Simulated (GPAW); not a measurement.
# In2Au (Fm-3m) in GPAW: further runs

The runs below take In2Au through band structure, with PBE, r2SCAN.

Everything below comes from runs of GPAW 26.7.0. Logs are shortened: lines on timing, memory, paths and dates and some standing lists are left out, and cuts for length are marked. The log counts tension as positive stress, the text compression.

**1. Starting point**

The structure is cubic, space group Fm-3m (No. 225). Conventional cell: a = 6.502 Å, b = 6.502 Å, c = 6.502 Å, α = 90.00°, β = 90.00°, γ = 90.00°. Au (site symmetry m-3m) has 8 In at 2.82 Å as nearest neighbours. In (site symmetry -43m) is surrounded by 4 Au at 2.82 Å.

**2. Band structure, PBE**

File run.py:

```python
from ase import Atoms
from ase.dft.bandgap import bandgap
from ase.io import write
from gpaw import GPAW

atoms = Atoms(['Au', 'In', 'In'],
              cell=[[0.0, 3.251, 3.251],
                    [3.251, 0.0, 3.251],
                    [3.251, 3.251, 0.0]],
              scaled_positions=[[0.0, 0.0, 0.0],
                                [0.75, 0.75, 0.75],
                                [0.25, 0.25, 0.25]],
              pbc=True)

calc = GPAW(mode='lcao',
            h=0.2,
            basis='sz(dzp)',
            xc='PBE',
            kpts={'size': (6, 6, 6), 'gamma': True},
            occupations={'name': 'fermi-dirac', 'width': 0.05},
            convergence={'density': 1e-05, 'energy': 1e-05},
            maxiter=150,
            txt='gpaw.txt')
atoms.calc = calc
energy = atoms.get_potential_energy()
forces = atoms.get_forces()
calc.write('gs.gpw')
write('result.traj', atoms)
print(f'Energy: {energy:.6f} eV')
print('Forces (eV/A):')
print(forces.round(4))
print('Fermi level:', round(calc.get_fermi_level(), 4), 'eV')
print(f'Gap: {bandgap(calc)[0]:.4f} eV, direct: {bandgap(calc, direct=True)[0]:.4f} eV')

path = atoms.cell.bandpath('GXWKGLUWLK,UX', npoints=60, eps=1e-4)
bs_calc = calc.fixed_density(kpts=path, symmetry='off', txt='bands.txt')
bs = bs_calc.band_structure()
bs.write('bs.json')
print(f'Gap on the path: {bandgap(bs_calc)[0]:.4f} eV')
```

Potentials or basis: GPAW PAW data sets (gpaw-data 1.2.1), lcao:sz(dzp).

Started as:

```sh
$ OMP_NUM_THREADS=1 python run.py
```

gpaw.txt:

```text
__  _  _
 | _ |_)|_||  |
 |__||  | ||/\| - 26.7.0

Input parameters:
  mode=LCAO(),
  basis={'default': 'sz(dzp)'},
  convergence={'density': 1e-05, 'energy': 1e-05},
  h=0.2,
  kpts=MonkhorstPack(size=(6, 6, 6), gamma=True),
  maxiter=150,
  occupations=Occupations(name='fermi-dirac', width=0.05),
  xc=XC(name='PBE')

                      In

            In

       Au

Atoms  # Å, Bohr magnetons
|   | symbol |        x |        y |        z |    initial magnetic moments |
|---|--------|----------|----------|----------|-----------------------------|
| 0 |     Au | 0.000000 | 0.000000 | 0.000000 | ( 0.0000,  0.0000,  0.0000) |
| 1 |     In | 4.876500 | 4.876500 | 4.876500 | ( 0.0000,  0.0000,  0.0000) |
| 2 |     In | 1.625500 | 1.625500 | 1.625500 | ( 0.0000,  0.0000,  0.0000) |

Unit cell  # Å
| periodic |        x |        y |        z |  lengths |    angles |
|----------|----------|----------|----------|----------|-----------|
|      yes | 0.000000 | 3.251000 | 3.251000 | 4.597608 | 60.000000 |
|      yes | 3.251000 | 0.000000 | 3.251000 | 4.597608 | 60.000000 |
|      yes | 3.251000 | 3.251000 | 0.000000 | 4.597608 | 60.000000 |

Number of symmetries: 48
Symmetry operations  # r_c * U_cc + t_c -> r_c
|    | kind |            matrix            |
|----|------|------------------------------|
|  0 |  σ   |  1, 0, 0,  1, 0,-1,  1,-1, 0 |
|  1 |  C2  |  1, 0, 0,  1,-1, 0,  1, 0,-1 |
|  2 |  E   |  1, 0, 0,  0, 1, 0,  0, 0, 1 |
|  3 |  σ   |  1, 0, 0,  0, 0, 1,  0, 1, 0 |
|  4 |  C4  |  1, 0,-1,  1, 0, 0,  1,-1, 0 |
|  5 |  S6  |  1, 0,-1,  1,-1, 0,  1, 0, 0 |
|  6 |  σ   |  1, 0,-1,  0, 1,-1,  0, 0,-1 |
|  7 |  C3  |  1, 0,-1,  0, 0,-1,  0, 1,-1 |
|  8 |  S6  |  1,-1, 0,  1, 0, 0,  1, 0,-1 |
|  9 |  C4  |  1,-1, 0,  1, 0,-1,  1, 0, 0 |
| 10 |  C3  |  1,-1, 0,  0,-1, 1,  0,-1, 0 |
| 11 |  σ   |  1,-1, 0,  0,-1, 0,  0,-1, 1 |
| 12 |  σ   |  0, 1, 0,  1, 0, 0,  0, 0, 1 |
| 13 |  C4  |  0, 1, 0,  0, 1,-1, -1, 1, 0 |
| 14 |  C3  |  0, 1, 0,  0, 0, 1,  1, 0, 0 |
| 15 |  S6  |  0, 1, 0, -1, 1, 0,  0, 1,-1 |
| 16 |  C2  |  0, 1,-1,  1, 0,-1,  0, 0,-1 |
[... 17 lines left out ...]
| 34 |  S4  |  0,-1, 0,  0,-1, 1,  1,-1, 0 |
| 35 |  C2  |  0,-1, 0, -1, 0, 0,  0, 0,-1 |
| 36 |  C2  | -1, 1, 0,  0, 1, 0,  0, 1,-1 |
| 37 |  S6  | -1, 1, 0,  0, 1,-1,  0, 1, 0 |
| 38 |  S4  | -1, 1, 0, -1, 0, 1, -1, 0, 0 |
| 39 |  C3  | -1, 1, 0, -1, 0, 0, -1, 0, 1 |
| 40 |  S6  | -1, 0, 1,  0, 0, 1,  0,-1, 1 |
| 41 |  C2  | -1, 0, 1,  0,-1, 1,  0, 0, 1 |
| 42 |  C3  | -1, 0, 1, -1, 1, 0, -1, 0, 0 |
| 43 |  S4  | -1, 0, 1, -1, 0, 0, -1, 1, 0 |
| 44 |  C2  | -1, 0, 0,  0, 0,-1,  0,-1, 0 |
| 45 |  i   | -1, 0, 0,  0,-1, 0,  0, 0,-1 |
| 46 |  σ   | -1, 0, 0, -1, 1, 0, -1, 0, 1 |
| 47 |  C2  | -1, 0, 0, -1, 0, 1, -1, 1, 0 |

BZ-sampling:
  Number of BZ points: 216
  Number of IBZ points: 16

  Monkhorst-Pack size: [6, 6, 6]
  Monkhorst-Pack shift: [0.08333333333333333, 0.08333333333333333, 0.08333333333333333]

K-points  # in reciprocal-cell coordinates
|     |                                coordinates |     weight |
|-----|--------------------------------------------|------------|
|   0 | (  0.00000000,   0.00000000,   0.00000000) | 0.00462963 |
|   1 | (  0.16666667,   0.16666667,   0.00000000) | 0.02777778 |
|   2 | (  0.16666667,   0.16666667,   0.16666667) | 0.03703704 |
|   3 | (  0.33333333,   0.16666667,   0.16666667) | 0.05555556 |
|   4 | (  0.33333333,   0.33333333,  -0.33333333) | 0.05555556 |
|   5 | (  0.33333333,   0.33333333,   0.00000000) | 0.02777778 |
|   6 | (  0.33333333,   0.33333333,   0.16666667) | 0.11111111 |
[... 259 lines left out ...]
    |    s |        |      21.484 |    1.323 |
    |    p |        |      26.436 |    1.323 |
    |    d |        |      20.321 |    1.323 |

    LCAO basis set for Au:
      Name: sz(dzp)
      File: <dir>
      Number of radial functions: 2
      Number of spherical harmonics: 6
        l=0, rc=8.5938 Bohr: 6s-sz confined orbital
        l=2, rc=5.9219 Bohr: 5d-sz confined orbital
      Number of RI-basis functions 0

  In:
    name:    Indium
    Z:       49.0
    valence: 13
    core:    36
    charge:  0.0  # [|e|]
    compensation charges:
      type: gauss
      rc: 0.36  # [Å]
      lmax: 2
    cutoffs:
      filter: 2.09  # [Å]
      core: 2.48  # [Å]
    projectors
    | kind |    occ | energy [eV] | rcut [Å] |
    |------|--------|-------------|----------|
    |   5s |  2.000 |      -8.203 |    1.185 |
    |   5p |  1.000 |      -2.521 |    1.244 |
    |   4d | 10.000 |     -18.629 |    1.148 |
    |    s |        |      19.008 |    1.185 |
    |    p |        |      24.691 |    1.244 |
    |    d |        |       8.583 |    1.148 |

    LCAO basis set for In:
      Name: sz(dzp)
      File: <dir>
      Number of radial functions: 3
      Number of spherical harmonics: 9
        l=0, rc=7.7188 Bohr: 5s-sz confined orbital
        l=1, rc=10.7500 Bohr: 5p-sz confined orbital
        l=2, rc=4.4219 Bohr: 4d-sz confined orbital
      Number of RI-basis functions 0

Reference energy: -836549.110430  # eV

eigensolver:
  <gpaw.new.lcao.eigensolver.LCAOEigensolver object>
density mixing:
  MSR1-Mixer
  Pratt-step length: 0.05
  Maximum mixing coefficient: 0.75
  Old densities: 10
  SVD Regularization: 0.005
  Good broyden scale: 1.0
  Trust region scale: 1.0
  Backstep threshold: 4.0
  History deletion threshold: 6.0
  Fourier metric: weight=20.0, sigma=0.015

occupation numbers:
  Fermi-Dirac:
    width: 0.0500  # eV

FastPoissonSolver using
    Stencil: 12*3+1=37 point O(h^6) finite-difference Laplacian
    FFT axes: [np.int64(0), np.int64(1), np.int64(2)]
    FST axes: []

xc functional:
  name: PBE with 2 nearest neighbor stencil
interpolation: tri-quintic # 5. degree polynomial

convergence criteria:
[... 6 lines left out ...]
|iter     | |      energy | eigst |  dens |
|---------|-|-------------|-------|-------|
|iter:   1| |   -7.025885 |      c|       |
|iter:   2| |   -6.817708 |      c| -1.31 |
|iter:   3| |   -6.218544 |      c| -1.36 |
|iter:   4| |   -6.192609 |      c| -1.86 |
|iter:   5| |   -6.188840 |      c| -2.30 |
|iter:   6| |   -6.188829 |      c| -3.73 |
|iter:   7| |   -6.188830c|      c| -4.12 |
|iter:   8| |   -6.188830c|      c| -5.09c|

Converged in 8 steps
Energy contributions relative to reference atoms: (reference = -836549.110430)

Energy contributions:
  Kinetic:         100.849897
  Coulomb:         -89.842530
  Zero:              0.329218
  External:          0.000000
  Xc:              -17.517844
  Entropy:          -0.015139
  Spinorbit:         0.000000
  ----------------------------
  Free energy:      -6.196399
  Extrapolated:     -6.188830

dipole moment: (-22.540367, -22.540367, -22.540367)  # |e|*Ang

Fermi level: 8.197
Eigenvalues  # (at kpt = [0.000, 0.000, 0.000])
| band index |      eig [eV] | occ [0-2] |
|------------|---------------|-----------|
|          0 |        -5.889 |     2.000 |
|        ... |               |           |
|          8 |        -5.361 |     2.000 |
|          9 |        -5.361 |     2.000 |
|         10 |        -2.111 |     2.000 |
|         11 |         2.104 |     2.000 |
|         12 |         2.104 |     2.000 |
|         13 |         2.104 |     2.000 |
[... 8 lines left out ...]
|         22 |        13.734 |     0.000 |
|         23 |        13.734 |     0.000 |

No gap
No difference between direct/indirect transitions

Forces  # eV/Ang
|       x |        y |        z |
|---------|----------|----------|
| 0.00000 | -0.00000 | -0.00000 |  # Au   0
| 0.00000 | -0.00000 |  0.00000 |  # In   1
| 0.00000 |  0.00000 |  0.00000 |  # In   2

# Writing to gs.gpw (mode='')
```

bands.txt:

```text
convergence criteria:
- Maximum integral of absolute [eigenst]ate change: 4e-08 eV^2 / valence electron
maximum number of iterations: 150

SCF iterations
|iter     | |      energy | eigst |  dens |
|---------|-|-------------|-------|-------|
|iter:   1| |             |      c|       |
[... 60 lines left out ...]
         [0.44642857, 0.44642857, 0.60714286],
         [0.42857143, 0.42857143, 0.64285714],
         [0.41071429, 0.41071429, 0.67857143],
         [0.39285714, 0.39285714, 0.71428571],
         [0.375     , 0.375     , 0.75      ],
         [0.625     , 0.25      , 0.625     ],
         [0.59375   , 0.1875    , 0.59375   ],
         [0.5625    , 0.125     , 0.5625    ],
         [0.53125   , 0.0625    , 0.53125   ],
         [0.5       , 0.        , 0.5       ]])),
  maxiter=150,
  occupations=Occupations(name='fermi-dirac', width=0.05),
  symmetry=Symmetry(point_group=False, time_reversal=False),
  xc=XC(name='PBE')
```

Run time: 33 s. Hardware: 1 thread of AMD EPYC 7B13 (Zen 3), shared host; peak memory 0.19 GiB.

The run converged, but some of its settings lie outside the range that counts as converged, so its numbers aren't taken as properties of the crystal.

What came out:

| Property | Result |
| --- | --- |
| Free energy | -6.1964 eV |
| Band gap along the path | none (metal or under the smearing width) |

Caveat: the real-space grid adds noise to forces; spin-orbit coupling is left out, which moves the levels of the heavy elements; the basis of atomic orbitals isn't converged, which shifts pressures, moduli and gaps.

**3. Band structure, r2SCAN, spin-orbit coupling, no magnetisation**

File run.py:

```python
import numpy as np
from ase.dft.bandgap import bandgap
from ase.io import read, write
from ase.units import GPa
from gpaw import GPAW, PW
from gpaw.spinorbit import soc_eigenstates

atoms = read('In2Au.cif')

calc = GPAW(mode=PW(600),
            xc='MGGA_X_R2SCAN+MGGA_C_R2SCAN',
            kpts={'size': (6, 6, 6), 'gamma': True},
            occupations={'name': 'fermi-dirac', 'width': 0.05},
            nbands=32,
            convergence={'density': 1e-05, 'energy': 1e-05},
            maxiter=150,
            txt='gpaw.txt')
atoms.calc = calc
energy = atoms.get_potential_energy()
forces = atoms.get_forces()
stress = atoms.get_stress()
calc.write('gs.gpw')
write('result.traj', atoms)
print(f'Energy: {energy:.6f} eV')
print('Forces (eV/A):')
print(forces.round(4))
print('Stress (GPa):', (stress / GPa).round(3))
print('Fermi level:', round(calc.get_fermi_level(), 4), 'eV')
print(f'Gap: {bandgap(calc)[0]:.4f} eV, direct: {bandgap(calc, direct=True)[0]:.4f} eV')

path = atoms.cell.bandpath('GXWKGLUWLK,UX', npoints=80, eps=1e-4)
bs_calc = calc.fixed_density(kpts=path, symmetry='off', nbands=48,
                             convergence={'bands': 'CBM+6.0', 'eigenstates': 1e-6}, txt='bands.txt')
bs = bs_calc.band_structure()
bs.write('bs.json')
print(f'Gap on the path: {bandgap(bs_calc)[0]:.4f} eV')

soc = soc_eigenstates(bs_calc, theta=90, phi=0, ignore_xc_potential=True)
np.savetxt('soc_bands.dat', soc.eigenvalues(), fmt='%.4f')
mesh = soc_eigenstates('gs.gpw', theta=90, phi=0, ignore_xc_potential=True)
np.savetxt('soc_mesh.dat', mesh.eigenvalues(), fmt='%.4f')
print('Fermi level with spin-orbit coupling:', round(mesh.fermi_level, 4), 'eV')
```

File In2Au.cif:

```cif
data_In2Au
_cell_length_a 4.59760829
_cell_length_b 4.59760829
_cell_length_c 4.59760829
_cell_angle_alpha 60.00000000
_cell_angle_beta 60.00000000
_cell_angle_gamma 60.00000000
_space_group_name_H-M_alt 'P1'
_space_group_name_Hall 'P 1'
_space_group_IT_number 1
loop_
_space_group_symop_operation_xyz
'x,y,z'
loop_
_atom_site_label
_atom_site_type_symbol
_atom_site_symmetry_multiplicity
_atom_site_Wyckoff_symbol
_atom_site_fract_x
_atom_site_fract_y
_atom_site_fract_z
_atom_site_occupancy
Au1 Au 1 a 0.0000000000 0.0000000000 0.0000000000 1
In1 In 1 a 0.7500000000 0.7500000000 0.7500000000 1
In2 In 1 a 0.2500000000 0.2500000000 0.2500000000 1
```

Potentials or basis: GPAW PAW data sets (gpaw-data 1.2.1), pw.

Started as:

```sh
$ OMP_NUM_THREADS=1 python run.py
```

It took 6.1 min on 1 thread of AMD EPYC 7B13 (Zen 3), shared host; peak memory 0.66 GiB.

Results (log left out):

| Property | Result |
| --- | --- |
| Free energy | -54.2215 eV |
| Pressure | 2.6 GPa |
| Band gap along the path | none (metal or under the smearing width) |

Levels at the corners of the path, in eV from the Fermi level:
| point | band 35 | band 36 | band 37 | band 38 | band 39 | band 40 | band 41 | band 42 |
| --- | --- | --- | --- | --- | --- | --- | --- | --- |
| Γ | 2.56 | 2.56 | 3.14 | 3.14 | 3.29 | 3.29 | 3.29 | 3.29 |
| X | -2.17 | -2.17 | -1.98 | -1.98 | -0.09 | -0.09 | 2.61 | 2.61 |
| W | -3.94 | -3.94 | -2.26 | -2.26 | 3.85 | 3.85 | 3.91 | 3.91 |
| K | -3.44 | -3.44 | -1.29 | -1.29 | 1.24 | 1.24 | 4.66 | 4.66 |
| Γ | 2.56 | 2.56 | 3.14 | 3.14 | 3.29 | 3.29 | 3.29 | 3.29 |
| L | 0.35 | 0.35 | 1.25 | 1.25 | 2.01 | 2.01 | 3.12 | 3.12 |
| U | -3.44 | -3.44 | -1.29 | -1.28 | 1.24 | 1.24 | 4.66 | 4.66 |
| W | -3.94 | -3.94 | -2.26 | -2.26 | 3.85 | 3.85 | 3.91 | 3.91 |
| L | 0.35 | 0.35 | 1.25 | 1.25 | 2.01 | 2.01 | 3.12 | 3.12 |
| K | -3.44 | -3.44 | -1.29 | -1.29 | 1.24 | 1.24 | 4.66 | 4.66 |
| U | -3.44 | -3.44 | -1.29 | -1.28 | 1.24 | 1.24 | 4.66 | 4.66 |
| X | -2.17 | -2.17 | -1.98 | -1.98 | -0.09 | -0.09 | 2.61 | 2.61 |

Caveat: with these Cu and Au data sets, volumes or pressures lay over 1.5 % or 2 GPa off other programs in two to four cells of ten; spin-orbit coupling was added after a scalar SCF, so levels and gaps hold it while energy, forces, pressure and moments don't; this program's spin-orbit splittings come out too wide for heavy elements; the PAW data sets were made with another functional, which shifts forces and pressure a little.
